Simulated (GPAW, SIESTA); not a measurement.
Given: the input of a run of GPAW 26.7.0 (ASE script) on Ti3Sn. Atoms were shifted at random by some hundredths of an Å from the given cell, which wasn't relaxed again for these runs. The cell comes from a database or a generator and needn't be the stable form of this composition.

run.py

```python
from ase import Atoms
from ase.dft.bandgap import bandgap
from ase.io import write
from ase.units import GPa
from gpaw import GPAW, PW, setup_paths

setup_paths.insert(0, '.')

atoms = Atoms(['Sn', 'Ti', 'Ti', 'Ti'],
              cell=[[4.15692889, 0.0, 0.0],
                    [0.0, 4.15692889, 0.0],
                    [0.0, 0.0, 4.15692889]],
              scaled_positions=[[-0.002712, -0.001615, -0.012211],
                                [0.005248, 0.499181, 0.504693],
                                [0.50867, 0.001754, 0.496923],
                                [0.501183, 0.509412, -0.005841]],
              pbc=True)

calc = GPAW(mode=PW(600),
            xc='PBEsol',
            kpts={'size': (7, 7, 7), 'gamma': True},
            occupations={'name': 'fermi-dirac', 'width': 0.05},
            nbands=44,
            convergence={'density': 1e-05, 'energy': 1e-05},
            maxiter=150,
            txt='gpaw.txt')
atoms.calc = calc
energy = atoms.get_potential_energy()
forces = atoms.get_forces()
stress = atoms.get_stress()
calc.write('gs.gpw')
write('result.traj', atoms)
print(f'Energy: {energy:.6f} eV')
print('Forces (eV/A):')
print(forces.round(4))
print('Stress (GPa):', (stress / GPa).round(3))
print('Fermi level:', round(calc.get_fermi_level(), 4), 'eV')
print(f'Gap: {bandgap(calc)[0]:.4f} eV, direct: {bandgap(calc, direct=True)[0]:.4f} eV')
```

Potentials or basis: PAW data sets generated in the run's folder for this functional, pw.

The run is started by

```sh
$ gpaw-setup -f PBEsol Sn Ti
$ OMP_NUM_THREADS=1 python run.py
```

Problem. What does the same run look like in SIESTA 5.4.2? Potentials or basis there: files PseudoDojo sr-pbesol-0.4.1-standard, DZP (energy shift 0.003 Ry; two zetas on semicore shells).

Solution. As run (cutoffs and basis follow the program's own potentials, and thresholds, step limits or extra output files can differ):

Contents of Ti3Sn.fdf:

```
SystemName                      Ti3Sn
SystemLabel                     Ti3Sn
NumberOfSpecies                 2
NumberOfAtoms                   4
%block ChemicalSpeciesLabel
  1  50 Sn
  2  22 Ti
%endblock ChemicalSpeciesLabel

LatticeConstant                 1.0 Ang
%block LatticeVectors
     4.1569288900     0.0000000000     0.0000000000
     0.0000000000     4.1569288900     0.0000000000
     0.0000000000     0.0000000000     4.1569288900
%endblock LatticeVectors
AtomicCoordinatesFormat         Fractional
%block AtomicCoordinatesAndAtomicSpecies
    -0.0027120000    -0.0016150000    -0.0122110000  1  Sn
     0.0052480000     0.4991810000     0.5046930000  2  Ti
     0.5086700000     0.0017540000     0.4969230000  2  Ti
     0.5011830000     0.5094120000    -0.0058410000  2  Ti
%endblock AtomicCoordinatesAndAtomicSpecies

%block kgrid.MonkhorstPack
    7   0   0  0.0
    0   7   0  0.0
    0   0   7  0.0
%endblock kgrid.MonkhorstPack
XC.Functional                   GGA
XC.Authors                      PBEsol
PAO.BasisSize                   DZP
PAO.EnergyShift                 0.003 Ry
Mesh.Cutoff                     800 Ry
OccupationFunction              FD
ElectronicTemperature           0.05 eV
MaxSCFIterations                120
SCF.MustConverge                false
SCF.Mixer.Method                Pulay
SCF.Mixer.Weight                0.25
SCF.Mixer.History               8
SCF.DM.Tolerance                5.0e-05
SCF.H.Tolerance                 1.0e-03 eV
WriteForces                     true
Charge.Mulliken                 end
%block PAO.Basis
  Sn 4
  n=5 0 2
    6.406 0.000
  n=5 1 2
    8.599 0.000
  n=4 2 2
    3.767 0.000
  n=5 2 1
    8.599
  Ti 5
  n=3 0 2
    3.151 0.000
  n=4 0 2
    8.703 0.000
  n=3 1 2
    3.568 0.000
  n=4 1 1
    8.703
  n=3 2 2
    6.267 0.000
%endblock PAO.Basis
```

Potentials or basis: PseudoDojo 0.4 standard (PBEsol files), converted to PSML, two zetas on semicore shells, DZP (energy shift 0.003 Ry; two zetas on semicore shells).

Launch:

```sh
$ siesta Ti3Sn.fdf > Ti3Sn.out 2>&1
```

Both were run:

|  | GPAW | SIESTA |
| --- | --- | --- |
| Pressure | -3.9 GPa | -2.8 GPa |
| Largest force | 0.552 eV/Å | 0.593 eV/Å |
| Energy over the undisturbed cell | 7.1 meV/atom | 7.6 meV/atom |

Pressure is positive in compression.

Wall-clock times with 4 atoms in the input: PBEsol single point in GPAW, 11 min on one thread of Arm Neoverse N1. The times give a sense of scale. The hosts were shared with other jobs.
